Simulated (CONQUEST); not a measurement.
TePd:

```xyz
8
Lattice="4.1521 0.0000 0.0000 0.0000 5.6719 0.0000 0.0000 0.0000 7.1916" Properties=species:S:1:pos:R:3 pbc="T T T"
Te    0.0000    4.2539    2.3972
Te    2.0760    4.2539    5.9930
Te    0.0000    1.4180    4.7944
Te    2.0760    1.4180    1.1986
Pd    0.0000    2.8359    0.0000
Pd    2.0760    2.8359    3.5958
Pd    0.0000    0.0000    0.0000
Pd    2.0760    0.0000    3.5958
```

```yaml
Program: CONQUEST 1.3
Task: single point
Functional: PBE
Potentials_or_basis: PseudoDojo NC PBE, SZP, grid cutoff 120 Ha
k_mesh: 5 × 4 × 3
Occupations: fermi-dirac, width 0.05 eV
Spin: no spin polarisation
```

On this cell: pressure 9.6 GPa; largest force 0.019 eV/Å; band gap on the k mesh none (metal or under the smearing width).

The same run follows on a disturbed copy (atoms moved at random, drawn with an rms of 0.05 Å):

```
Te Pd
1.0
     4.15210    0.00000    0.00000
     0.00000    5.67190    0.00000
     0.00000    0.00000    7.19165
Te Pd
4 4
Cartesian
  0.0106 4.2479 2.4072
  2.0867 4.2479 6.0030
  2.0749 1.3812 1.2063
  4.1510 1.3812 4.8021
  0.0169 2.8856 0.0550
  2.0930 2.8856 3.6508
  0.0475 0.0029 7.1428
  2.1236 0.0029 3.5470
```

What changes?

The energy (extrapolated to zero smearing) moves by +8.5 meV/atom; pressure 9.7 GPa; largest force 0.599 eV/Å; band gap on the k mesh none (metal or under the smearing width).

Forces on the atoms (eV/Å):
```
Te   0.131  0.025  0.034
Te   0.131  0.025  0.034
Te   0.198  0.356 -0.118
Te   0.198  0.356 -0.118
Pd  -0.100 -0.570 -0.154
Pd  -0.100 -0.570 -0.154
Pd  -0.226  0.183  0.227
Pd  -0.226  0.183  0.227
```

Stress tensor (GPa, compression positive):
```
 9.46 -0.03  0.08
-0.03 10.00  0.02
 0.08  0.02  9.66
```

Caveats: the atomic basis is small; the basis of atomic orbitals isn't converged, which shifts pressures, moduli and gaps; the box holds several primitive cells, so bands are folded and the points are those of the box's own zone (some runs).

Time and hardware: of two timed runs behind this (PBE single point), the shorter needed 51 s of wall time and the longer 58 s, on one thread of Intel Xeon Platinum 8488C (Sapphire Rapids). Launch command: `OMP_NUM_THREADS=1 Conquest`. The hosts were shared with other jobs, which can slow a run.
